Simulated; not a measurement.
This GeF2 structure is the end of a relaxation. It was relaxed at this level from a cell as deposited in COD.

Method: DFT PBE, scalar-relativistic, plane waves, PAW. Cutoff 420 eV, Γ-centred mesh, Gaussian smearing, no spin polarisation.

```cif
data_structure
_symmetry_space_group_name_H-M 'P 1'
_symmetry_Int_Tables_number 1
_cell_length_a 5.1355
_cell_length_b 5.2421
_cell_length_c 8.3969
_cell_angle_alpha 90.000
_cell_angle_beta 90.000
_cell_angle_gamma 90.000
_cell_volume 226.05
loop_
_atom_site_label
_atom_site_type_symbol
_atom_site_fract_x
_atom_site_fract_y
_atom_site_fract_z
_atom_site_occupancy
Ge1 Ge 0.21970 0.53638 0.12457 1
Ge2 Ge 0.28030 0.46363 0.62457 1
Ge3 Ge 0.71970 0.96362 0.87543 1
Ge4 Ge 0.78030 0.03637 0.37543 1
F1 F 0.97037 0.63972 0.97192 1
F2 F 0.52963 0.36028 0.47192 1
F3 F 0.47037 0.86028 0.02808 1
F4 F 0.02963 0.13972 0.52808 1
F5 F 0.10696 0.77382 0.27777 1
F6 F 0.39304 0.22618 0.77777 1
F7 F 0.60696 0.72618 0.72223 1
F8 F 0.89304 0.27382 0.22223 1
```

Energies over the elements count from the elements' standard structures at the same level (F₂ as a molecule), with no fitted energy shifts.

(1) Find its symmetry and describe it.

(2) What is its formation energy per atom?

(3) Is it a metal?

Answers

(1) P2_12_12_1 (No. 19). Conventional cell: a = 5.135 Å, b = 5.242 Å, c = 8.397 Å. Ge has 2 F at 1.88–1.89 Å and 2 F at 2.28–2.32 Å; around F on its first site lie 1 Ge at 1.89 Å and 1 Ge at 2.28 Å; around F on its second site lie 1 Ge at 1.88 Å and 1 Ge at 2.32 Å.

(2) −2.095 eV/atom. It lies below the elements, which doesn't yet make it stable against other compounds or structures.

(3) No, the gap on the 6×4×4 mesh is 4.06 eV.

The last run used a 6×4×4 mesh (in the run's order of axes) for its 12-atom cell and Gaussian smearing of 0.02 eV. No dispersion correction is applied, so the spacing and binding between layers, chains or molecules are poorly described. Kohn–Sham gaps at this level usually fall short of measured ones. Symmetry constrained the relaxation, so the result can be a saddle point.

Wall time of the runs with 12 atoms in the input, where recorded: PBE single point, 13 s; PBE cell relaxation (2 runs), 4 to 8.5 min each. They ran on one thread of Intel Xeon Platinum 8259CL (Skylake/Cascade Lake). Launch command: `dft run input.yaml --threads 1 --pin off --max-ram 2560MiB --backend cpu --events-out ev --progress --plain --runs-dir out`. This isn't a like-for-like benchmark. The hosts were shared, so the times are rough. The program was a development build.
